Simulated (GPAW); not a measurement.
The system is CrN.

```
Cr N
1.0
     0.00000    2.19986    2.19986
     2.19986    0.00000    2.19986
     2.19986    2.19986    0.00000
Cr N
1 1
Direct
  0.75000 0.75000 0.75000
  0.00000 0.00000 0.00000
```

The cell comes from a database or a generator and needn't be the stable form of this composition.

Base run:

| Item | Value |
| --- | --- |
| Program | GPAW 26.7.0 |
| Functional | PBEsol |
| Potentials or basis | PAW data sets generated in the run's folder for this functional |
| Cutoff | 800 eV |
| Basis | pw |
| k mesh | 10 × 10 × 10 |
| Occupations | fermi-dirac, width 0.05 eV |
| Spin | collinear spin, ferromagnetic start |
| Starting moments | [3.0, 0.0] μB |

Its results: pressure -5.5 GPa; net moment 1.89 μB per cell; site moments Cr +1.86; N -0.06 μB.

Q: The run is repeated on the same cell with these changes: functional from PBEsol to LDA; potentials or basis from PAW data sets generated in the run's folder for this functional to the program's PAW data sets (release 1.2.1) made for this functional. What comes out?

A: Pressure -16.6 GPa; net moment 1.69 μB per cell; site moments Cr +1.67; N -0.05 μB.

Caveats: a cell with one magnetic atom can't hold antiferromagnetic order, which such compounds often take.

Wall time of the runs with 2 atoms in the input: PBEsol single point, 53 s; LDA band structure, 2.2 min. They ran on one thread of Arm Neoverse V1. The times give a sense of scale, and aren't a controlled comparison. The hosts were shared with other jobs, which can slow a run.
